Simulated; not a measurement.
# YbMn2Sb2 (P-3m1): further runs

Runs on YbMn2Sb2. Level: PBE. Tasks: single point.

Program: an electronic-structure code. These are calculated values, not measurements. Logs are shortened: lines on timing, memory, paths and dates and some standing lists are left out, and cuts for length are marked.

### 1 The crystal as given

Symmetry: P-3m1, No. 164, trigonal system. The conventional cell has a = 4.522 Å, b = 4.522 Å, c = 7.439 Å, α = 90.00°, β = 90.00°, γ = 120.00°. Around Yb (site symmetry -3m) lie 6 Sb at 3.25 Å. Sb (site symmetry 3m) is surrounded by 4 Mn at 2.68 to 2.76 Å. Mn (site symmetry 3m) is surrounded by 4 Sb at 2.68 to 2.76 Å.

### 2 Single point, PBE, collinear spin, ferromagnetic start

The input, input.yaml:

```yaml
crystal:
  lattice:
    - [4.522, 0.0, 0.0]
    - [-2.261, 3.9161668759, 0.0]
    - [0.0, 0.0, 7.439]
  atoms:
    - { symbol: Yb, position: [0.0, 0.0, 0.0], spin: 1.0 }
    - { symbol: Sb, position: [0.6666666667, 0.3333333333, 0.74] }
    - { symbol: Sb, position: [0.3333333333, 0.6666666667, 0.26] }
    - { symbol: Mn, position: [0.6666666667, 0.3333333333, 0.38], spin: 4.0 }
    - { symbol: Mn, position: [0.3333333333, 0.6666666667, 0.62], spin: 4.0 }
hamiltonian:
  xc: pbe
  pseudopotentials: { kind: paw }
magnetization:
  spin_polarized: true
kpoints:
  mp_grid: { grid: [7, 7, 4] }
scf:
  occupations: { method: gaussian, width: 0.013 }
output:
  forces: true
  stress: true
  eigenvalues: true
  write_density: true
  write_potential: true
  elf: true
  volumetric_format: npy
```

Potentials or basis: built-in PAW.

Launch:

```
> dft run input.yaml --threads 2 --pin off --max-ram 5632MiB --backend cpu --events-out ev --progress --plain --runs-dir out
```

Standard output:

```text
Warning: where an SCF of this run starts from atoms to list the orders of its open shells, Yb (site 0, from 0) starts with 0.44 μB on its 4f shell and 0.44 μB on its 5d shell, in the place of the 1.00 μB that the deck gives it: its open shells can hold no more by Hund's first rule. To start from spheres of the given moment, type scf.initial_density.shell_occupations: []
Warning: RAYON_NUM_THREADS=2 ignored (pool sized by the plan → 2); use --threads N
Engine: dft, x86_64-unknown-linux-gnu
Pseudopotentials: kind: paw
Pseudopotential: Yb, paw, valence charge 24, recommended cutoff 420 eV (normal), Yb.paw
Pseudopotential: Sb, paw, valence charge 15, recommended cutoff 420 eV (normal), Sb.paw
Pseudopotential: Mn, paw, valence charge 15, recommended cutoff 420 eV (normal), Mn.paw
Functional definition: PBE
  parameter kappa = 0.804
  parameter beta = 0.06672455060314922
  exchange = pbe_x(kappa = kappa, mu = beta*pi^2/3)
  correlation = pbe_c(beta = beta)
Crystal: 5 atoms, lattice volume = 131.737 Å³
Basis set: ecut = 420 eV, 2563 PW (Γ), exchange–correlation on 64×64×100 points (8 copies of the dense FFT grid, shifted against one another)
Bands: 56, of which v1, the nominal top of the filled ones, is band 42 counted from 1 (41 counted from 0)
Symmetry: 12 space group operations
Space group: P-3m1 (ITA 164), of the structure as read, at distance tolerance 5.1e-5 Å
Magnetic group: BNS 164.85 (UNI 1315), of the structure as read, at distance tolerance 5.1e-5 Å
k-points: 28 of 196
Non-local potential: Yb, projectors of the file, l = 0: 3, l = 1: 2, l = 2: 2, l = 3: 3
Non-local potential: Sb, projectors of the file, l = 0: 2, l = 1: 2, l = 2: 2, l = 3: 2
Non-local potential: Mn, projectors of the file, l = 0: 3, l = 1: 2, l = 2: 3, l = 3: 1
PAW form: soft (Blöchl's): semilocal exchange-correlation on the pseudo side does not see the compensation charge
PAW one-centre angular grid: Yb, 590 points (default); XC on 64 Gauss nodes
PAW one-centre angular grid: Sb, 590 points (default); XC on 64 Gauss nodes
PAW one-centre angular grid: Mn, 590 points (default); XC on 64 Gauss nodes
Initial density: superposition of atomic densities (chi_scale 0.1, normalization cell)
Starting moments: Σ|m| = 9 μB on 3 of 5 sites
Initial wavefunctions: pseudopotential atomic-orbital guess
Functional: x = pbe(κ = 0.804, μ = 0.2195149727645171), c = pbe(β = 0.06672455060314922)
iter 1 solved again at ethr=1.50e-3 eV; its pass at ethr=3.10e-3 eV (dr2=1.26e0 eV) is discarded
[... 13 lines left out ...]
SCF iter   9: F=—  HF=-34562.365965 eV  |F-HF|=—  |Δ(HF+E_count)|=   2.12e-4  Δρ=3.98e-4 (↑3.36e-4 ↓3.98e-4)  dr2=4.43e-4  dr2_m=1.05e-4  M=8.753 μB ∫|m|=8.915 μB  β_m=0.97  ethr=1.81e-6  ⟨swp⟩=2.6  Hψ=6393  notcnv=0  defer=282
SCF iter  10: F=—  HF=-34562.366174 eV  |F-HF|=—  |Δ(HF+E_count)|=   2.09e-4  Δρ=1.07e-4 (↑5.74e-5 ↓1.07e-4)  dr2=2.97e-5  dr2_m=1.37e-6  M=8.743 μB ∫|m|=8.906 μB  β_m=0.98  ethr=5.28e-7  ⟨swp⟩=2.0  Hψ=5338  notcnv=0  defer=282
SCF iter  11: F=—  HF=-34562.366224 eV  |F-HF|=—  |Δ(HF+E_count)|=   4.99e-5  Δρ=5.79e-5 (↑5.79e-5 ↓3.41e-5)  dr2=1.53e-5  dr2_m=3.35e-7  M=8.741 μB ∫|m|=8.904 μB  β_m=0.99  ethr=3.54e-8  ⟨swp⟩=2.4  Hψ=5478  notcnv=0  defer=282
SCF iter  12: F=—  HF=-34562.366234 eV  |F-HF|=—  |Δ(HF+E_count)|=   9.46e-6  Δρ=5.90e-5 (↑5.90e-5 ↓5.66e-5)  dr2=1.84e-5  dr2_m=4.67e-8  M=8.742 μB ∫|m|=8.905 μB  β_m=0.71  ethr=1.82e-8  ⟨swp⟩=3.0  Hψ=5823  notcnv=0  defer=282
SCF iter  13: F=—  HF=-34562.366226 eV  |F-HF|=—  |Δ(HF+E_count)|=   7.86e-6  Δρ=1.29e-5 (↑1.29e-5 ↓1.18e-5)  dr2=1.70e-6  dr2_m=2.73e-8  M=8.741 μB ∫|m|=8.905 μB  β_m=0.84  ethr=1.82e-8  ⟨swp⟩=2.3  Hψ=5409  notcnv=0  defer=282
SCF iter  14: F=—  HF=-34562.366226 eV  |F-HF|=—  |Δ(HF+E_count)|=   4.23e-7  Δρ=5.85e-6 (↑5.85e-6 ↓5.35e-6)  dr2=2.82e-7  dr2_m=1.18e-9  M=8.741 μB ∫|m|=8.904 μB  β_m=0.92  ethr=2.03e-9  ⟨swp⟩=2.1  Hψ=5417  notcnv=0  defer=282
SCF iter  15: F=—  HF=-34562.366226 eV  |F-HF|=—  |Δ(HF+E_count)|=   1.05e-7  Δρ=2.97e-6 (↑2.72e-6 ↓2.97e-6)  dr2=7.37e-8  dr2_m=1.44e-9  M=8.741 μB ∫|m|=8.904 μB  β_m=0.96  ethr=3.36e-10  ⟨swp⟩=2.0  Hψ=5257  notcnv=0  defer=282
SCF iter  16: F=—  HF=-34562.366226 eV  |F-HF|=—  |Δ(HF+E_count)|=   6.34e-9  Δρ=2.72e-6 (↑2.72e-6 ↓1.39e-6)  dr2=1.95e-8  dr2_m=1.47e-9  M=8.741 μB ∫|m|=8.904 μB  β_m=0.85  ethr=8.77e-11  ⟨swp⟩=2.3  Hψ=5149  notcnv=0  defer=282
SCF iter  17: F=—  HF=-34562.366226 eV  |F-HF|=—  |Δ(HF+E_count)|=   2.50e-9  Δρ=1.32e-6 (↑1.32e-6 ↓7.82e-7)  dr2=7.01e-9  dr2_m=2.52e-10  M=8.741 μB ∫|m|=8.904 μB  β_m=0.74  ethr=2.32e-11  ⟨swp⟩=2.0  Hψ=5387  notcnv=0  defer=282
SCF iter  18: F=-34562.366226 eV  HF=-34562.366226 eV  |F-HF|=1.23e-9  |Δ(HF+E_count)|=   2.31e-9  Δρ=5.75e-7 (↑5.75e-7 ↓5.73e-7)  dr2=1.77e-9  dr2_m=2.34e-11  M=8.741 μB ∫|m|=8.904 μB  ethr=8.35e-12  ⟨swp⟩=14.3  Hψ=24549  notcnv=0
SCF 1 converged in 18 iterations: F = -34562.366226 eV  dr2 = 1.77e-9
WARN: an SCF from ferrimagnetic starting moments (1.00, 0.00, 0.00, -4.00, 4.00 Bohr magnetons, atom by atom) was not made, by what the run has read of turns of its moments that order reads lower: the deck asks for what bars it, or types moments that do (magnetization.spin_polarized, in the input reference, names some of the keys), or the run goes by scf.lower_state_search: light, the default, which as a rule tries one only behind a close that has lost an order of both signs, or on which an open d or half-filled 4f shell of a PAW file has lost a moment that was set nearer to Hund's than to what is left; or, under a Hubbard U, one that names an f shell that the input leaves bare beside given moments, or a larger moment for a shell of low spin that is given one. standard, with a start from the atoms, tries one behind each close (in a relaxation, ahead of its steps or at their end). To set out from that order, type those moments (crystal.atoms[].spin; where shells were raised to Hund's moment, beside crystal.symmetry.detect: false) under scf.lower_state_search: light. The bands of the close that named these starting moments, or of the one ahead of a search that led to it (under cold or Methfessel-Paxton smearing those of the Gaussian ahead of it) read a cost of -884.36 meV for the turn to them, carried on from a small turn (-884.36 by the pairs of d shells alone)
SCF converged after 18 iterations
Magnetization: 8.7406 μB (46.3703 up, 37.6297 down)
Absolute magnetization: 8.9326 μB (∫|ρ↑−ρ↓|, with the PAW one-centre terms)
Spin contamination: 0.2442 ħ² per cell (⟨S²⟩ above its minimum at these occupations)
Per-site moments (μB) at R_I (Å): [(0.08174350068258346, 1.3402796532230294), (-0.014766376645703095, 1.1046915), (-0.014766376645703209, 1.1046915000000002), (3.9263842099703212, 1.1046915), (3.926384209970322, 1.1046915000000002)]
Free energy (F): -34562.366226 eV
Harris-Foulkes:  -34562.366226 eV  (|F-HF|=1.23e-9)
Internal energy: -34562.365450 eV  (E = F + TS)
E sigma→0 (E₀):  -34562.365838 eV
Entropy (-TS):   -0.000777 eV (-0.155 meV/atom)
Fermi energy:    10.486039 eV
--- Per-component energies (eV) ---
  E_band       = -933.036438
  E_kinetic    = 1369.292372
  E_local      = -14297.138134  (includes V_loc(G=0)·N_el)
  E_nonlocal   = 1779.171104
  E_hartree    = 6194.922349
  E_xc         = -662.483925
  E_vxc        = -680.239277  (∫ρ·V_xc dr)
  E_paw        = -19120.268780  (= ΣΔE_a)
  E_vpaw       = -1493.962916  (= ΣTr[D̂ρ^β])
  E_aug_tail   = -0.000020  (compensation charges beyond the density's cutoff)
  E_ewald      = -9825.860417
  E_smearing   = -0.000777  (= −TS)
  E_closure    = 0.000000  (closes the sum)
  Σ components = -34562.366226   (vs F -34562.366226, Δ=0.00e0)
--- Forces (eV/Å), atoms counted from 1 ---
  atom   1  Yb     0.00000000     0.00000000     0.00000000
  atom   2  Sb     0.00000000     0.00000000     0.59033272
  atom   3  Sb    -0.00000000     0.00000000    -0.59033272
  atom   4  Mn    -0.00000000     0.00000000    -0.35356031
  atom   5  Mn    -0.00000000     0.00000000     0.35356031
  max |Σ_I F_I| component: 9.25e-18 eV/Å
--- Stress (GPa, compression-positive) ---
       -1.686136       0.000000       0.000000
       -0.000000      -1.686136       0.000000
        0.000000       0.000000       0.694703
  P = ⅓ Tr σ = -0.8925 GPa (-8.925 kbar)
--- Band table (eV; the first three rows and the last of 56) ---
  k-point 0 ↑: bands = ["-71.0333", "-71.0305", "-41.1109", "-39.8164", "-39.8164", "-39.8041", "-39.8041", "-39.7460", "-39.7350", "-17.9991", "-17.9991", "-17.9984", "-17.9984", "-17.9927", "-17.9920", "-17.9717", "-17.9717", "-17.9707", "-17.9707", "-13.5101", "-13.4753", "-13.4753", "-0.0373", "1.1146", "5.5920", "6.7501", "6.7501", "6.8262", "6.8262", "6.9110", "7.5831", "7.5831", "7.9023", "8.0357", "8.0357", "10.0382", "10.0743", "10.0743", "10.1052", "10.1052", "10.1411", "10.1506", "10.1506", "10.1821", "11.6344", "11.7870", "11.7870", "12.1706", "12.4829", "12.5392", "13.0125", "13.0125", "13.9535", "13.9535", "14.9914", "14.9914"]
  k-point 1 ↑: bands = ["-71.0333", "-71.0305", "-41.1109", "-39.8164", "-39.8164", "-39.8041", "-39.8041", "-39.7460", "-39.7350", "-17.9996", "-17.9996", "-17.9978", "-17.9978", "-17.9928", "-17.9919", "-17.9716", "-17.9716", "-17.9708", "-17.9708", "-13.5101", "-13.4754", "-13.4754", "0.0834", "0.9133", "5.7970", "6.7116", "6.7116", "6.8533", "6.8533", "7.0055", "7.6101", "7.6101", "7.8950", "8.0236", "8.0236", "9.9812", "10.0365", "10.0365", "10.1395", "10.1493", "10.1493", "10.1821", "10.2766", "10.2766", "10.5507", "11.3959", "11.3959", "12.2598", "12.6921", "13.1221", "13.1221", "13.6452", "14.2132", "14.2132", "15.2746", "15.2746"]
  k-point 2 ↑: bands = ["-71.0333", "-71.0305", "-41.1109", "-39.8164", "-39.8164", "-39.8041", "-39.8041", "-39.7460", "-39.7350", "-17.9999", "-17.9999", "-17.9975", "-17.9975", "-17.9929", "-17.9918", "-17.9714", "-17.9714", "-17.9710", "-17.9710", "-13.5102", "-13.4754", "-13.4754", "0.3081", "0.6137", "5.9932", "6.6842", "6.6842", "6.8701", "6.8701", "7.1529", "7.6369", "7.6369", "7.8879", "8.0108", "8.0108", "9.7012", "10.0280", "10.0280", "10.1283", "10.1493", "10.1493", "10.1821", "10.1862", "10.5358", "10.5358", "10.9629", "10.9629", "12.1911", "12.7897", "13.1042", "13.1042", "14.5938", "14.8157", "14.8157", "15.2723", "15.2723"]
  k-point 27 ↓: bands = ["-66.8099", "-66.8093", "-41.0831", "-35.6616", "-35.6599", "-35.6448", "-35.6334", "-35.6308", "-35.6260", "-18.0024", "-18.0011", "-18.0011", "-17.9997", "-17.9905", "-17.9904", "-17.9757", "-17.9754", "-17.9751", "-17.9748", "-13.4651", "-13.4612", "-13.4547", "1.2663", "1.3947", "6.4618", "6.5796", "7.3784", "7.5913", "8.5596", "8.5738", "10.1353", "10.1369", "10.1478", "10.1669", "10.1698", "10.1771", "10.1956", "10.3800", "10.6217", "10.6259", "10.8050", "11.2865", "11.5381", "11.6483", "12.0108", "12.1986", "12.3957", "13.6492", "13.8394", "14.4864", "14.8212", "15.5624", "15.6711", "15.7543", "16.1310", "16.8320"]
```

Wall time 11 s (2 threads of AMD EPYC 9R45 (Zen 5), shared host); peak memory 0.7 GiB.

Results:

```yaml
Free_energy: -34562.3662 eV
Pressure: -0.9 GPa
Largest_force: 0.590 eV/Å
Band_gap_on_the_k_mesh: none (metal or under the smearing width)
Net_moment: 8.74 μB per cell
Absolute_moment: 8.93 μB per cell
Site_moments: Yb +0.08; Sb -0.01; Mn +3.93 μB
```

Forces on the atoms (eV/Å):
```
Yb   0.000  0.000  0.000
Sb   0.000  0.000  0.590
Sb   0.000  0.000 -0.590
Mn   0.000  0.000 -0.354
Mn   0.000  0.000  0.354
```

Stress tensor (GPa, compression positive):
```
-1.69  0.00  0.00
 0.00 -1.69  0.00
 0.00  0.00  0.69
```

Levels at points of the mesh, in eV from the Fermi level:
Spin up:
```
            k point  band 44  band 45  band 46  band 47  band 48  band 49
 (0.00, 0.00, 0.00)    -0.30     1.15     1.30     1.30     1.68     2.00
(0.00, 0.00, -0.50)     0.05     0.05     0.48     0.48     1.71     2.30
```
Spin down:
```
            k point  band 34  band 35  band 36  band 37  band 38  band 39  band 40  band 41
 (0.00, 0.00, 0.00)    -0.30    -0.30    -0.29    -0.27     0.12     0.12     0.92     1.17
(0.00, 0.00, -0.50)    -0.30    -0.30    -0.29    -0.28     0.38     0.38     0.90     0.90
```

Caveat: the magnetic or orbital state may not be the lowest; spin-orbit coupling is left out, which moves the levels of the heavy elements; without U or exact exchange the f levels are misplaced, which can shift volumes; only a ferromagnetic start was run, and an antiferromagnetic order may lie lower in energy.

### 3 Single point, PBE, collinear spin, ferromagnetic start

input.yaml: that of step 2 with these lines changed.

```diff
@@ -19,3 +19,3 @@
 scf:
-  occupations: { method: gaussian, width: 0.013 }
+  occupations: { method: gaussian, width: 0.014 }
 output:
```

Potentials or basis: built-in PAW.

Launch:

```
> dft run input.yaml --threads 2 --pin off --max-ram 5632MiB --backend cpu --events-out ev --progress --plain --runs-dir out
```

Wall time 11 s (2 threads of AMD EPYC 9R45 (Zen 5), shared host); peak memory 0.7 GiB.

The run converged. Its results:

* Free energy: -34562.3663 eV
* Pressure: -0.9 GPa
* Largest force: 0.590 eV/Å
* Band gap on the k mesh: none (metal or under the smearing width)
* Net moment: 8.74 μB per cell
* Absolute moment: 8.93 μB per cell
* Site moments: Yb +0.08; Sb -0.01; Mn +3.93 μB

Forces in eV/Å, atoms in the order of the input:
```
Yb   0.000  0.000  0.000
Sb   0.000  0.000  0.590
Sb   0.000  0.000 -0.590
Mn   0.000  0.000 -0.353
Mn   0.000  0.000  0.353
```

Stress tensor (GPa, compression positive):
```
-1.69  0.00  0.00
 0.00 -1.69  0.00
 0.00  0.00  0.69
```

Levels at points of the mesh, in eV from the Fermi level:
Spin up:
```
            k point  band 44  band 45  band 46  band 47  band 48  band 49
 (0.00, 0.00, 0.00)    -0.30     1.15     1.30     1.30     1.68     2.00
(0.00, 0.00, -0.50)     0.05     0.05     0.48     0.48     1.71     2.30
```
Spin down:
```
            k point  band 35  band 36  band 37  band 38  band 39  band 40
 (0.00, 0.00, 0.00)    -0.30    -0.29    -0.27     0.12     0.12     0.92
(0.00, 0.00, -0.50)    -0.30    -0.29    -0.28     0.38     0.38     0.90
```

Caveat: the magnetic or orbital state may not be the lowest; spin-orbit coupling is left out, which moves the levels of the heavy elements; without U or exact exchange the f levels are misplaced, which can shift volumes; only a ferromagnetic start was run, and an antiferromagnetic order may lie lower in energy.
